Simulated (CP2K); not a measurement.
# CdO (Monteponite) (P1) in CP2K: convergence with k mesh

Aim: find how far k mesh must go before the results for CdO (Monteponite) settle, at PBEsol. This setting moves, with any that are tied to it; all else stays.

Everything below comes from runs of CP2K 2026.2. Logs are shortened: lines on timing, memory, paths and dates and some standing lists are left out, and cuts for length are marked.

## Step 1: The cell of the first run

The typed cell holds 2 atoms: a = 3.323 Å, b = 3.323 Å, c = 3.323 Å, α = 60.00°, β = 60.00°, γ = 60.00°.

The cell isn't the ideal one: atoms moved at random, drawn with an rms of 0.05 Å.

## Step 2: With k mesh 3 × 3 × 3

cdo_converge.inp

```
&GLOBAL
  PROJECT cdo_converge
  RUN_TYPE ENERGY_FORCE
  PRINT_LEVEL LOW
&END GLOBAL
&FORCE_EVAL
  METHOD QS
  STRESS_TENSOR ANALYTICAL
  &DFT
    BASIS_SET_FILE_NAME BASIS_MOLOPT_UZH
    POTENTIAL_FILE_NAME POTENTIAL_UZH
    &MGRID
      CUTOFF 600
      REL_CUTOFF 60
      NGRIDS 4
    &END MGRID
    &QS
      METHOD GPW
      EPS_DEFAULT 1.0E-9
    &END QS
    &KPOINTS
      SCHEME MONKHORST-PACK 3 3 3
      GAMMA_CENTERED T
      SYMMETRY T
      SYMMETRY_BACKEND SPGLIB
    &END KPOINTS
    &SCF
      SCF_GUESS ATOMIC
      EPS_SCF 1.0E-6
      MAX_SCF 100
      ADDED_MOS 10
      CHOLESKY OFF
      EPS_EIGVAL 1.0E-7
      &DIAGONALIZATION ON
        ALGORITHM STANDARD
      &END DIAGONALIZATION
      &MIXING ON
        METHOD BROYDEN_MIXING
        ALPHA 0.4
        BETA 1.5
        NBUFFER 8
      &END MIXING
      &SMEAR ON
        METHOD FERMI_DIRAC
        ELECTRONIC_TEMPERATURE [K] 580.226
      &END SMEAR
    &END SCF
    &XC
      &XC_FUNCTIONAL
        &GGA_X_PBE_SOL
        &END GGA_X_PBE_SOL
        &GGA_C_PBE_SOL
        &END GGA_C_PBE_SOL
      &END XC_FUNCTIONAL
    &END XC
    &PRINT
      &KPOINTS ON
      &END KPOINTS
      &MULLIKEN ON
      &END MULLIKEN
      &MO ON
        ENERGIES T
        OCCUPATION_NUMBERS T
        &EACH
          QS_SCF 0
        &END EACH
        ADD_LAST NUMERIC
      &END MO
    &END PRINT
  &END DFT
  &SUBSYS
    &CELL
      A 3.3226947648 0.0000000000 0.0000000000
      B 1.6613473824 2.8775380753 0.0000000000
      C 1.6613473824 0.9591793584 2.7129689149
      PERIODIC XYZ
    &END CELL
    &COORD
      SCALED
      Cd  -0.0059360000 -0.0080080000 0.0099500000
      O   0.4897090000 0.5130240000 0.5090830000
    &END COORD
    &KIND Cd
      BASIS_SET DZVP-MOLOPT-PBE-GTH-q12
      POTENTIAL GTH-PBE-q12
    &END KIND
    &KIND O
      BASIS_SET DZVP-MOLOPT-PBE-GTH-q6
      POTENTIAL GTH-PBE-q6
    &END KIND
    &PRINT
      &ATOMIC_COORDINATES ON
      &END ATOMIC_COORDINATES
      &CELL ON
      &END CELL
    &END PRINT
  &END SUBSYS
  &PRINT
    &FORCES ON
    &END FORCES
    &STRESS_TENSOR ON
    &END STRESS_TENSOR
  &END PRINT
&END FORCE_EVAL
```

Potentials or basis: POTENTIAL_UZH Cd GTH-PBE-q12, O GTH-PBE-q6; DZVP-MOLOPT-PBE-GTH basis.

Run with:

```
$ OMP_NUM_THREADS=1 cp2k.psmp -i cdo_converge.inp -o cdo_converge.out
```

cdo_converge.out:

```text

 CP2K| version string:                                       CP2K version 2026.2
 CP2K| Input file name                                          cdo_converge.inp

 GLOBAL| Force Environment number                                              1
 GLOBAL| Basis set file name                                    BASIS_MOLOPT_UZH
 GLOBAL| Potential file name                                       POTENTIAL_UZH
 GLOBAL| MM Potential file name                                     MM_POTENTIAL
 GLOBAL| Coordinate file name                                      __STD_INPUT__
 GLOBAL| Method name                                                        CP2K
 GLOBAL| Project name                                               cdo_converge
 GLOBAL| Run type                                                   ENERGY_FORCE
 GLOBAL| FFT library                                                       FFTW3
[... 8 lines left out ...]
 GLOBAL| CPU model name                                                  UNKNOWN

 CELL| Volume [angstrom^3]:                                            25.939186
 CELL| Vector a [angstrom]:       3.323     0.000     0.000   |a| =     3.322695
 CELL| Vector b [angstrom]:       1.661     2.878     0.000   |b| =     3.322695
 CELL| Vector c [angstrom]:       1.661     0.959     2.713   |c| =     3.322695
 CELL| Angle (b,c), alpha [degree]:                                    60.000000
 CELL| Angle (a,c), beta  [degree]:                                    60.000000
 CELL| Angle (a,b), gamma [degree]:                                    60.000000
 CELL| Numerically orthorhombic:                                              NO
 CELL| Periodicity                                                           XYZ

 CELL_REF| Volume [angstrom^3]:                                        25.939186
 CELL_REF| Vector a [angstrom     3.323     0.000     0.000   |a| =     3.322695
 CELL_REF| Vector b [angstrom     1.661     2.878     0.000   |b| =     3.322695
 CELL_REF| Vector c [angstrom     1.661     0.959     2.713   |c| =     3.322695
 CELL_REF| Angle (b,c), alpha [degree]:                                60.000000
 CELL_REF| Angle (a,c), beta  [degree]:                                60.000000
 CELL_REF| Angle (a,b), gamma [degree]:                                60.000000
 CELL_REF| Numerically orthorhombic:                                          NO
 CELL_REF| Periodicity                                                       XYZ
[... 9 lines left out ...]
 TOTAL NUMBERS AND MAXIMUM NUMBERS

  Total number of            - Atomic kinds:                                   2
                             - Atoms:                                          2
                             - Shell sets:                                     2
                             - Shells:                                        12
                             - Primitive Cartesian functions:                 10
                             - Cartesian basis functions:                     44
                             - Spherical basis functions:                     38

  Maximum angular momentum of- Orbital basis functions:                        3
                             - Local part of the GTH pseudopotential:          2
                             - Non-local part of the GTH pseudopotential:      4

 MODULE QUICKSTEP: ATOMIC COORDINATES IN ANGSTROM

   Atom Kind Element         X             Y             Z       Z(eff)     Mass
      1    1 Cd   48     -0.016497     -0.013499      0.026994  12.0000 112.4110
[... 66 lines left out ...]
  Step     Update method      Time    Convergence         Total energy    Change
  ------------------------------------------------------------------------------
     1 NoMix/Diag. 0.40E+00    0.9     1.99852250       -62.0623564724 -6.21E+01
     2 Broy./Diag. 0.40E+00    1.5     0.08701714       -60.5942313461  1.47E+00
     3 Broy./Diag. 0.40E+00    1.5     0.11148668       -61.7508449475 -1.16E+00
     4 Broy./Diag. 0.40E+00    1.5     0.02331432       -62.0316046056 -2.81E-01
     5 Broy./Diag. 0.40E+00    1.5     0.01758540       -61.8431560233  1.88E-01
     6 Broy./Diag. 0.40E+00    1.5     0.00138557       -61.9545878487 -1.11E-01
     7 Broy./Diag. 0.40E+00    1.5     0.00029938       -61.9716213619 -1.70E-02
     8 Broy./Diag. 0.40E+00    1.5     0.00028177       -61.9692041503  2.42E-03
     9 Broy./Diag. 0.40E+00    1.5     0.00002130       -61.9669358979  2.27E-03
    10 Broy./Diag. 0.40E+00    1.5     0.00009720       -61.9671928730 -2.57E-04
    11 Broy./Diag. 0.40E+00    1.5     0.00000312       -61.9679275032 -7.35E-04
    12 Broy./Diag. 0.40E+00    1.5     0.00000203       -61.9679677594 -4.03E-05
    13 Broy./Diag. 0.40E+00    1.5     0.00000013       -61.9679695611 -1.80E-06

  *** SCF run converged in    13 steps ***

  Electronic density on regular grids:        -17.9999999738        0.0000000262
  Core density on regular grids:               17.9999999850       -0.0000000150
  Total charge density on r-space grids:        0.0000000111
  Total charge density g-space grids:           0.0000000111

  Overlap energy of the core charge distribution:               0.00000000002197
  Self energy of the core charge distribution:               -115.39919299589080
  Core Hamiltonian energy:                                     35.91978668430153
  Hartree energy:                                              27.54097943374376
  Exchange-correlation energy:                                -10.02903335589793
  Electronic entropic energy:                                  -0.00050932736475
  Fermi energy:                                                 0.22718420577167

  Total energy:                                               -61.96796956109410
  Total energy (extrapolated to T->0):                        -61.96771489741172

 MO| EIGENVALUES AND OCCUPATION NUMBERS FOR K POINT 1
 MO|
 MO|  Index      Eigenvalue [a.u.]        Eigenvalue [eV]             Occupation
 MO|      1              -0.384210             -10.454889               2.000000
 MO|      2              -0.035863              -0.975878               2.000000
 MO|      3              -0.027954              -0.760665               2.000000
 MO|      4              -0.027331              -0.743716               2.000000
 MO|      5               0.004572               0.124411               2.000000
 MO|      6               0.004664               0.126924               2.000000
[... 336 lines left out ...]
 MO|     18               1.264177              34.400013               0.000000
 MO|     19               1.268670              34.522266               0.000000
 MO| Sum:                                                              19.999365
 MO| E(Fermi):            0.227184 a.u.          6.181997 eV

 !-----------------------------------------------------------------------------!
                     Mulliken Population Analysis

 #  Atom  Element  Kind  Atomic population                           Net charge
       1     Cd       1         11.047773                              0.952227
       2     O        2          6.952227                             -0.952227
 # Total charge                             18.000000                 -0.000000

 !-----------------------------------------------------------------------------!

 ENERGY| Total FORCE_EVAL ( QS ) energy [hartree]            -61.967970395723562

 FORCES| Atomic forces [hartree/bohr]
 FORCES|   Atom     x               y               z               |f|
 FORCES|      1  1.39779420E-03  4.36731156E-03 -1.43896282E-04   4.58780394E-03
 FORCES|      2 -1.35376472E-03 -4.18541488E-03  1.43392717E-04   4.40124279E-03
 FORCES| Sum     4.40294767E-05  1.81896676E-04 -5.03565153E-07
 FORCES| Total atomic force                                       1.87150338E-04

 STRESS| Analytical stress tensor [bar]
 STRESS|                        x                   y                   z
 STRESS|      x        3.62922151137E+04   4.90768550786E+02  -1.45276815480E+03
 STRESS|      y        4.90768550786E+02   3.71869476815E+04   1.79380562956E+03
 STRESS|      z       -1.45276815480E+03   1.79380562956E+03   3.76880259239E+04
 STRESS| 1/3 Trace                                             3.70557295730E+04
 STRESS| Determinant                                           5.06567371909E+13

 STRESS| Eigenvectors and eigenvalues of the analytical stress tensor [bar]
 STRESS|                        1                   2                   3
 STRESS| Eigenvalues   3.45446483351E+04   3.71537009373E+04   3.94688394467E+04
 STRESS|      x           0.629310439307      0.727852406973     -0.272395382933
 STRESS|      y          -0.513126688114      0.652391588822      0.557751034764
 STRESS|      z           0.583668889803     -0.211225208009      0.784037332387
```

Wall time 24 s (1 thread of Arm Neoverse V1, shared host); peak memory 0.27 GiB.

What came out:

```
Free energy            : -1686.2342 eV
Pressure               : 3.7 GPa
Largest force          : 0.236 eV/Å
Band gap on the k mesh : none (metal or under the smearing width)
Mulliken charges       : Cd +0.95; O -0.95 e
```

## Step 3: With k mesh 4 × 4 × 4

Changes to cdo_converge.inp since step 2:

```diff
@@ -21,3 +21,3 @@
     &KPOINTS
-      SCHEME MONKHORST-PACK 3 3 3
+      SCHEME MONKHORST-PACK 4 4 4
       GAMMA_CENTERED T
```

Potentials or basis: POTENTIAL_UZH Cd GTH-PBE-q12, O GTH-PBE-q6; DZVP-MOLOPT-PBE-GTH basis.

Run with:

```
$ OMP_NUM_THREADS=1 cp2k.psmp -i cdo_converge.inp -o cdo_converge.out
```

Run time: 24 s. Hardware: 1 thread of Arm Neoverse V1, shared host; peak memory 0.28 GiB.

Results:

```
Free energy            : -1686.3425 eV
Pressure               : 2.6 GPa
Largest force          : 0.231 eV/Å
Band gap on the k mesh : none (metal or under the smearing width)
Mulliken charges       : Cd +0.96; O -0.96 e
```

## Step 4: With k mesh 5 × 5 × 5

Changes to cdo_converge.inp since step 3:

```diff
@@ -21,3 +21,3 @@
     &KPOINTS
-      SCHEME MONKHORST-PACK 4 4 4
+      SCHEME MONKHORST-PACK 5 5 5
       GAMMA_CENTERED T
```

Run with:

```
$ OMP_NUM_THREADS=1 cp2k.psmp -i cdo_converge.inp -o cdo_converge.out
```

Wall time 26 s (1 thread of Arm Neoverse V1, shared host); peak memory 0.28 GiB.

Results:

* Free energy: -1686.3582 eV
* Pressure: 2.4 GPa
* Largest force: 0.229 eV/Å
* Band gap on the k mesh: none (metal or under the smearing width)
* Mulliken charges: Cd +0.97; O -0.97 e

## Step 5: With k mesh 6 × 6 × 6

Changes to cdo_converge.inp since step 4:

```diff
@@ -21,3 +21,3 @@
     &KPOINTS
-      SCHEME MONKHORST-PACK 5 5 5
+      SCHEME MONKHORST-PACK 6 6 6
       GAMMA_CENTERED T
```

Run with:

```
$ OMP_NUM_THREADS=1 cp2k.psmp -i cdo_converge.inp -o cdo_converge.out
```

It took 30 s on 1 thread of Arm Neoverse V1, shared host; peak memory 0.28 GiB.

Results:

- Free energy: -1686.3620 eV
- Pressure: 2.3 GPa
- Largest force: 0.229 eV/Å
- Band gap on the k mesh: none (metal or under the smearing width)
- Mulliken charges: Cd +0.97; O -0.97 e

## Step 6: With k mesh 7 × 7 × 7

Changes to cdo_converge.inp since step 5:

```diff
@@ -21,3 +21,3 @@
     &KPOINTS
-      SCHEME MONKHORST-PACK 6 6 6
+      SCHEME MONKHORST-PACK 7 7 7
       GAMMA_CENTERED T
```

Potentials or basis: POTENTIAL_UZH Cd GTH-PBE-q12, O GTH-PBE-q6; DZVP-MOLOPT-PBE-GTH basis.

Run with:

```
$ OMP_NUM_THREADS=1 cp2k.psmp -i cdo_converge.inp -o cdo_converge.out
```

Wall time 34 s (1 thread of Arm Neoverse V1, shared host); peak memory 0.29 GiB.

Results:

- Free energy: -1686.3618 eV
- Pressure: 2.3 GPa
- Largest force: 0.228 eV/Å
- Band gap on the k mesh: none (metal or under the smearing width)
- Mulliken charges: Cd +0.97; O -0.97 e

## Step 7: With k mesh 8 × 8 × 8

Changes to cdo_converge.inp since step 6:

```diff
@@ -21,3 +21,3 @@
     &KPOINTS
-      SCHEME MONKHORST-PACK 7 7 7
+      SCHEME MONKHORST-PACK 8 8 8
       GAMMA_CENTERED T
```

Run with:

```
$ OMP_NUM_THREADS=1 cp2k.psmp -i cdo_converge.inp -o cdo_converge.out
```

It took 40 s on 1 thread of Arm Neoverse V1, shared host; peak memory 0.3 GiB.

It converged, with:

```
Free energy            : -1686.3615 eV
Pressure               : 2.2 GPa
Largest force          : 0.227 eV/Å
Band gap on the k mesh : none (metal or under the smearing width)
Mulliken charges       : Cd +0.97; O -0.97 e
```

## Step 8: With k mesh 10 × 10 × 10

Changes to cdo_converge.inp since step 7:

```diff
@@ -21,3 +21,3 @@
     &KPOINTS
-      SCHEME MONKHORST-PACK 8 8 8
+      SCHEME MONKHORST-PACK 10 10 10
       GAMMA_CENTERED T
```

Run with:

```
$ OMP_NUM_THREADS=1 cp2k.psmp -i cdo_converge.inp -o cdo_converge.out
```

It took 58 s on 1 thread of Arm Neoverse V1, shared host; peak memory 0.32 GiB.

The run converged. Its results:

* Free energy: -1686.3606 eV
* Pressure: 2.2 GPa
* Largest force: 0.227 eV/Å
* Band gap on the k mesh: none (metal or under the smearing width)
* Mulliken charges: Cd +0.97; O -0.97 e

## Step 9: With k mesh 12 × 12 × 12

Changes to cdo_converge.inp since step 8:

```diff
@@ -21,3 +21,3 @@
     &KPOINTS
-      SCHEME MONKHORST-PACK 10 10 10
+      SCHEME MONKHORST-PACK 12 12 12
       GAMMA_CENTERED T
```

Potentials or basis: POTENTIAL_UZH Cd GTH-PBE-q12, O GTH-PBE-q6; DZVP-MOLOPT-PBE-GTH basis.

Run with:

```
$ OMP_NUM_THREADS=1 cp2k.psmp -i cdo_converge.inp -o cdo_converge.out
```

Run time: 85 s. Hardware: 1 thread of Arm Neoverse V1, shared host; peak memory 0.36 GiB.

It converged, with:

| Item | Value |
| --- | --- |
| Free energy | -1686.3602 eV |
| Pressure | 2.2 GPa |
| Largest force | 0.227 eV/Å |
| Band gap on the k mesh | none (metal or under the smearing width) |
| Mulliken charges | Cd +0.97; O -0.97 e |

## Step 10: Result

| k mesh | energy less the tightest run, at zero smearing (meV/atom) | pressure (GPa) | largest force (eV/Å) | SCF cycles | CPU time (s) | peak memory (GiB) |
| --- | --- | --- | --- | --- | --- | --- |
| 3 × 3 × 3 | 66.27 | 3.71 | 0.236 | 13 | 24 | 0.27 |
| 4 × 4 × 4 | 10.06 | 2.57 | 0.231 | 12 | 24 | 0.28 |
| 5 × 5 × 5 | 1.69 | 2.38 | 0.229 | 12 | 26 | 0.28 |
| 6 × 6 × 6 | -0.61 | 2.28 | 0.229 | 12 | 30 | 0.28 |
| 7 × 7 × 7 | -0.65 | 2.26 | 0.228 | 12 | 34 | 0.29 |
| 8 × 8 × 8 | -0.60 | 2.25 | 0.227 | 12 | 40 | 0.3 |
| 10 × 10 × 10 | -0.27 | 2.24 | 0.227 | 12 | 58 | 0.32 |
| 12 × 12 × 12 | 0.00 | 2.24 | 0.227 | 12 | 85 | 0.36 |

Against the tightest run, the energy stays within 1 meV/atom from 6 × 6 × 6 on; the pressure stays within 0.1 GPa from 6 × 6 × 6 on; the largest force stays within 0.005 eV/Å from 4 × 4 × 4 on. Meshes of other sizes hit other points, so gaps and Fermi surfaces needn't settle smoothly. The tightest run that finished is the yardstick and may itself not be fully converged.

Caveats: the potentials were made for another functional, which shifts forces and pressure; the basis of atomic orbitals isn't converged, which shifts pressures, moduli and gaps.
